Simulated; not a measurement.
**What moves the field gradients of CaH12Cl2O6?**

Cell of run 1: a refined structure from the COD.

Space group P321 (No. 150); a = 7.8760, c = 3.9540 Å, γ = 120.00°.

```csv
site,Wyckoff,site symmetry,x,y,z
Ca,1a,32.,0.0000,0.0000,0.0000
H2,6g,1,0.7743,0.1173,0.5078
H8,6g,1,0.4368,0.1076,0.0807
Cl,2d,3..,0.6667,0.3333,0.4251
O16,3f,.2.,0.7875,0.0000,0.5000
O19,3e,.2.,0.3112,0.0000,0.0000
```

One atom of each set is listed.

Relaxed positions (PBE, cell held):

Ca (0.0000, 0.0000, 0.0000)
H2 (0.7654, 0.1137, 0.5182)
H8 (0.4359, 0.1003, 0.0992)
Cl (0.6667, 0.3333, 0.4030)
O16 (0.7852, 0.0000, 0.5000)
O19 (0.3110, 0.0000, 0.0000)

All runs are DFT with the program (plane waves and PAW, scalar-relativistic unless spin–orbit coupling is named, Γ-centred meshes, Fermi–Dirac smearing where given) in this cell.

Run 1: PBE, atoms as given; 420 eV, 3×3×5 k-points, smearing 0.02 eV.
Run 2: PBE, atoms relaxed; 420 eV, 3×3×5 k-points, smearing 0.02 eV.
Run 3: r2SCAN, at the relaxed atoms; 500 eV, 3×3×5 k-points, smearing 0.02 eV.
Run 4: PBE, gradients read without the response of the cores, at the relaxed atoms; 420 eV, 3×3×5 k-points, smearing 0.02 eV.

```
run   Cl V_zz (η)   O16 V_zz (η)   O19 V_zz (η)
  1  -2.12 (0.00)  -12.86 (0.98)  -14.97 (0.80)
  2  -3.26 (0.00)  -13.33 (0.78)  -14.83 (0.71)
  3  -2.85 (0.00)  -13.68 (0.78)  -15.18 (0.71)
  4             ?              ?              ?
```

V_zz in 10²¹ V/m²; 3 of the 6 sets of like atoms are followed.

Task: Estimate the row of run 4.

Result: Cl: -3.21 (0.00); O16: -13.69 (0.78); O19: -15.23 (0.71). It lies nearest to run 3, from whose tensors on these sites it differs by 0.36 at most (largest principal value of the difference, on Cl). Taken one at a time, the positions of the atoms (as given or relaxed) move the tensors on these sites by up to 3.60 (largest principal value of the change, on O19), the functional (r2SCAN with its higher cutoff) by 0.41 (Cl), the response of the cores by 0.40 (O19).

In runs 1, 3 the atoms aren't at the calculated equilibrium (largest force 0.64, 0.46 eV/Å).

Cost: 4 timed runs behind this (inputs of 21 atoms) needed 10 to 36 s of wall time each, on one thread of Intel Xeon 6975P-C (Granite Rapids). Launch command: `dft run input.yaml --threads 1 --pin off --max-ram 2560MiB --backend cpu --events-out ev --progress --plain --runs-dir out`. The hosts were shared with other jobs. The program was a development build.
